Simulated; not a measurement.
Theory: DFT PBE, scalar-relativistic, plane waves, PAW. Cutoff 420 eV, Γ-centred meshes of about 0.25 Å⁻¹ or finer for metals and 0.3 Å⁻¹ for insulators (2π included), Gaussian smearing. No spin polarisation. Cell and atoms relax within the symmetry of the start, first on a coarse mesh.

One candidate of a structure search for CaCd₂P₂ was a cell proposed by chemical analogy (P-4m2), with a guessed size:

```
Ca Cd P
1.0
     4.20000    0.00000    0.00000
     0.00000    4.20000    0.00000
     0.00000    0.00000    6.05000
Ca Cd P
1 2 2
Cartesian
  0.0000 0.0000 0.0000
  0.0000 0.0000 3.0250
  2.1000 2.1000 3.0250
  2.1000 0.0000 4.4165
  0.0000 2.1000 1.6335
```

Question: What does it relax into?

Answer: It goes from P-4m2 at 21.3 Å³/atom to P-4m2 at 26.4 Å³/atom. Conventional cell: a = 4.408 Å, c = 6.794 Å. Ca is surrounded by 4 P at 2.86 Å and 2 Cd at 3.40 Å; Cd on its first site is surrounded by 4 P at 2.71 Å, 4 Cd at 3.12 Å and 2 Ca at 3.40 Å; around Cd on its second site lie 4 P at 2.71 Å and 4 Cd at 3.12 Å; around P lie 4 Cd at 2.71 Å and 2 Ca at 2.86 Å.

```
CELL_PARAMETERS angstrom
4.40762 0.00000 0.00000
0.00000 4.40762 0.00000
0.00000 0.00000 6.79402
ATOMIC_POSITIONS crystal
Ca 0.00000 0.00000 0.00000
Cd 0.00000 0.00000 0.50000
Cd 0.50000 0.50000 0.50000
P 0.50000 0.00000 0.73093
P 0.00000 0.50000 0.26907
```

Question: Compare it with the best structure found for CaCd₂P₂ at this level.

Answer: It lies 158 meV/atom above the lowest cell, into which a cell as deposited in COD also relaxes. Space group P-3m1 (No. 164), trigonal, a = 4.313 Å, c = 7.060 Å. Around Ca lie 6 P at 3.01 Å and 6 Cd at 3.56 Å; Cd is surrounded by 3 P at 2.63 Å, 1 P at 2.82 Å, 3 Cd at 3.17 Å and 3 Ca at 3.56 Å; P is surrounded by 3 Cd at 2.63 Å, 1 Cd at 2.82 Å and 3 Ca at 3.01 Å. Counting P atoms around Ca and Cd (those within 1.25 times the shortest such distance or 1.15 times the sum of covalent radii, 1.27 where that leaves under three), the guess's end has Ca 4, Cd 4 and the lowest cell has Ca 6, Cd 4. The lowest cell has 22.7 Å³/atom and a gap of 0.82 eV on its mesh, against a gap of 0.95 eV for the guess's end.

Kohn–Sham gaps at this level usually fall short of measured ones. The guess's end is held by its symmetry and can be a saddle point. Forms with larger cells weren't tried and may lie lower. Some structure types and database cells were kept out of the candidates from the start, so a known form may be missing.

Cost: 4 of the runs behind this (PBE cell relaxation; inputs of 5 atoms) took 12 to 31 s of wall time each, on one thread of Intel Xeon 6975P-C (Granite Rapids). Launch command: `dft run input.yaml --threads 1 --pin off --max-ram 2560MiB --backend cpu --events-out ev --progress --plain --runs-dir out`. The hosts were shared, and the program was a development build.
